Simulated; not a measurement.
**VIr under compression and expansion**

```yaml
crystal:
  lattice:
    - [2.74700, 0.00000, 0.00000]
    - [0.00000, 2.74700, 0.00000]
    - [0.00000, 0.00000, 3.63273]
  atoms:
    - { symbol: V, position: [0.50000, 0.50000, 0.50000] }
    - { symbol: Ir, position: [0.00000, 0.00000, 0.00000] }
```

Structure from Materials Project entry mp-1281 (possibly hypothetical), not relaxed further.

No spin–orbit coupling, which matters for the heavy atoms here.

All numbers are computed: DFT, r2SCAN, all-electron LAPW, scalar-relativistic; DFT, r2SCAN, PAW with the program's default frozen-core files, scalar-relativistic.

For LAPW: a Γ-centred 13×13×10 k mesh, Fermi–Dirac smearing of 0.05 eV, basis error target 0.5 meV/atom, no spin polarisation. PAW takes a cutoff of 500 eV at this cell (files made with PBE, cores remade for this functional). The runs share mesh, smearing and spin set-up. Plane-wave (PAW) pressures include the program's estimate of the Pulay term.

The cell above is scaled evenly, with fractional coordinates and shape held.

```csv
V/V(cell),V (Å³/atom),"P, LAPW (GPa)","P, PAW (GPa)","free energy over the lowest listed, PAW (meV/atom)"
0.9500,13.021,15.60,15.54,29.0
0.9750,13.364,?,?,?
1.0000,13.706,-1.16,-1.22,0.0
1.0250,14.049,-7.96,-8.00,10.0
1.0500,14.392,-13.86,-13.90,33.6
```

Task: Fill in the row V/V(cell) = 0.9750.

Result: P, LAPW (GPa) = 6.64, P, PAW (GPa) = 6.58, free energy over the lowest listed, PAW (meV/atom) = 5.5.

Task: What do Birch–Murnaghan fits to the pressures give?

Result: LAPW: V0 = 13.65 Å³/atom, B0 = 296 GPa, B0′ = 4.5; PAW: V0 = 13.65 Å³/atom, B0 = 296 GPa, B0′ = 4.6.

PAW's V0 lies -0.02 % from the all-electron value and its B0 0.0 %. With shape and internal coordinates held, B0 is an upper bound to the relaxed modulus.

Run times: 10 timed runs behind this (inputs of 2 atoms) took 13 to 87 s of wall time each (median 51 s), on one thread of Arm Neoverse V1. Launch command: `dft run input.yaml --threads 1 --pin off --max-ram 2048MiB --backend cpu --events-out ev --progress --plain --runs-dir out`. The hosts were shared with other jobs. The program was a development build.
